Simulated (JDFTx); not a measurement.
AlP under changes of volume

One of the cells (20.246 Å³/atom); the others are scaled copies at fixed shape and fractional positions:

```
P Al
1.0
     0.00000    2.72550    2.72550
     2.72550    0.00000    2.72550
     2.72550    2.72550    0.00000
P Al
1 1
Direct
  0.75000 0.75000 0.75000
  0.00000 0.00000 0.00000
```

```yaml
Program: JDFTx 1.7.0 (patched build)
Functional: PBEsol
Potentials_or_basis: PseudoDojo-SR-PBEsol-0.4.1-standard
Cutoff: 599 eV
Density_cutoff: 4789 eV
k_mesh: 8 × 8 × 8
Occupations: fermi-dirac, width 0.05 eV
Spin: no spin polarisation
```

```csv
volume (Å³/atom),energy over the lowest point (meV/atom),pressure (GPa),gap on the mesh (eV)
19.031,29.46,7.2,1.30
19.436,14.23,4.9,1.34
19.841,4.59,2.8,1.39
20.246,0.01,0.9,1.43
20.651,0.00,-0.8,1.46
21.056,4.12,-2.4,1.50
21.461,?,?,?
```

Question: What does the run at 21.461 Å³/atom give?

Answer: Energy over the lowest point 11.97 meV/atom; pressure -3.8 GPa; gap on the mesh 1.53 eV.

Worked out: A Birch-Murnaghan fit of order 3 (a polynomial in V^(-2/3)) to the other rows has its minimum at 20.45 Å³/atom with B0 = V·E''(V) = 87 GPa and B' = 4.1. It gives 11.98 meV/atom at 21.461 Å³/atom, against the run's 11.97, and -dE/dV = -3.8 GPa, against -3.8. A straight line through the other rows of the gap, of slope 1.98 eV per unit of ln V, extrapolates to 1.54 eV, against the run's 1.53.

Energies are extrapolated to zero smearing.

A mesh can miss the band edges.

Run times: 7 timed runs behind this (PBEsol equation of state; inputs of 2 atoms) took 15 to 20 s of wall time each (median 18 s), on one thread of Intel Xeon Platinum 8488C (Sapphire Rapids). Launch command: `jdftx -c 1 -i AlP.in -o AlP.out`. The hosts were shared, so the times are rough.
